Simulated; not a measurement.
# Al2O3: relaxation of cell and atoms with PBEsol+D4

The system is Al2O3.

```
Al O
1.0
     2.39880    1.38495    4.46271
    -2.39880    1.38495    4.46271
     0.00000   -2.76990    4.46271
Al O
4 6
Cartesian
  0.0000 0.0000 9.2806
  0.0000 0.0000 4.1075
  0.0000 0.0000 6.6941
  0.0000 0.0000 0.0000
  -0.6910 -1.2973 5.4640
  -1.4690 -0.0502 7.9241
  0.7780 -1.2471 7.9241
  -0.7780 1.2471 5.4640
  1.4690 0.0502 5.4640
  0.6910 1.2973 7.9241
```

Measurements of this composition are mostly on another form, of space group No. 167.

```json
{
 "Program": "unnamed code",
 "Task": "relaxation of cell and atoms",
 "Functional": "PBEsol",
 "Dispersion": "D4",
 "Potentials or basis": "built-in PAW",
 "Cutoff": "420 eV (not typed: the program's choice for these potentials)",
 "k mesh": "7 × 7 × 7",
 "Occupations": "fermi-dirac, width 0.05 eV",
 "Spin": "no spin polarisation"
}
```

The relaxed volume is 8.88 Å³/atom, the relaxed cell is a = 5.247 Å, b = 5.247 Å, c = 5.247 Å, α = 54.41°, β = 54.41°, γ = 54.41° and the space group after relaxing (to 0.05 Å) is R-3 (No. 148). The energy gained by relaxing is 0.3 meV/atom. The ionic steps are 6 and the pressure after relaxing is 0.0 GPa. The band gap on the k mesh is 5.96 eV, indirect (least direct gap 5.97 eV).

The path:
```
step  energy change (eV)  largest force (eV/Å)  volume (Å³)
   1              0.0000                0.1493        88.96
   2             -0.0029                0.0601        88.86
   3             -0.0038                0.0414        88.83
   4             -0.0041                0.0017        88.80
   5             -0.0040                0.0006        88.82
   6             -0.0031                0.0006        88.82
```

Final structure:
```xyz
10
Lattice="2.3987 1.3849 4.4560 -2.3987 1.3849 4.4560 0.0000 -2.7698 4.4560" Properties=species:S:1:pos:R:3 pbc="T T T"
Al    0.0000    0.0000    9.2725
Al    0.0000    0.0000    4.0955
Al    0.0000    0.0000    6.6840
Al    0.0000    0.0000    0.0000
O    -0.6888   -1.3005    5.4622
O    -1.4706   -0.0537    7.9059
O     0.7819   -1.2467    7.9059
O    -0.7819    1.2467    5.4622
O     1.4706    0.0537    5.4622
O     0.6888    1.3005    7.9059
```

Levels at points of the mesh, in eV from the valence-band top:
```tsv
k point	band 22	band 23	band 24	band 25	band 26	band 27
(0.00, 0.00, 0.00)	-0.03	-0.01	-0.01	5.96	8.85	10.82
```

It took 20 s on 4 threads of Arm Neoverse V1, with other jobs on the host, peak memory 0.49 GiB.

Caveat: odd divisions of the mesh miss points on the zone boundary, where band edges often lie, so the gap on the mesh can be too wide; the plane-wave basis is chosen anew once the cell has moved, so the energies of steps on either side of that aren't comparable; the pressure holds a Pulay correction of +0.9 GPa for the finite cutoff; the PAW data sets come from PBE, with cores solved anew for the run's functional, which leaves a small shift of forces and pressure. A hybrid or GW would open this gap; PBEsol tends to underestimate it.
